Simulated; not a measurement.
A crystal relaxed with r2SCAN+rVV10 has space group P4/nmm:1 (No. 129) and a = 3.793 Å, c = 4.767 Å.

```csv
atom,site,x,y,z
Xx,2c,0.5000,0.0000,0.7406
O,2b,0.5000,0.5000,0.5000
```

r2SCAN gives an indirect gap of 0.04 eV, from Γ to M; the least direct gap is 1.77 eV at M–Γ (0.70 of the way from M). (This is within a few times the smearing of 0.02 eV, so the filling near the edges can be smeared.) HSE06 gives an indirect gap of 0.26 eV, from Γ to M; the least direct gap is 2.12 eV at M–Γ (0.70 of the way from M). Meshes: r2SCAN 6×6×4, HSE06 4×4×2.

**Question.** Which element is Xx?
A. C
B. Hf
C. Sn
D. Ge

**Answer.** C. Xx is Sn: an 8-atom cell of SnO started from a crystallographic database. Sn is surrounded by 4 O at 2.22 Å; O is surrounded by 4 Sn at 2.22 Å.

Calculated for a static, non-magnetic cell.

Spin-orbit coupling is left out, which matters wherever the heavy atoms make up the band edges.

Gaps or overlaps of about a tenth of an eV are at the limit of these meshes: between the points read a gap can be smaller or closed.

The meshes of the hybrids are coarse, so their gaps aren't converged to the digits shown.

Time and hardware: 5 timed runs behind this (inputs of 8 atoms) needed 8.7 s to 2.2 min of wall time each (median 48 s), on 2 threads of AMD EPYC 7R13 (Zen 3), plus one NVIDIA H100 GPU for one of the runs. The hosts were shared, and the program was a development build.
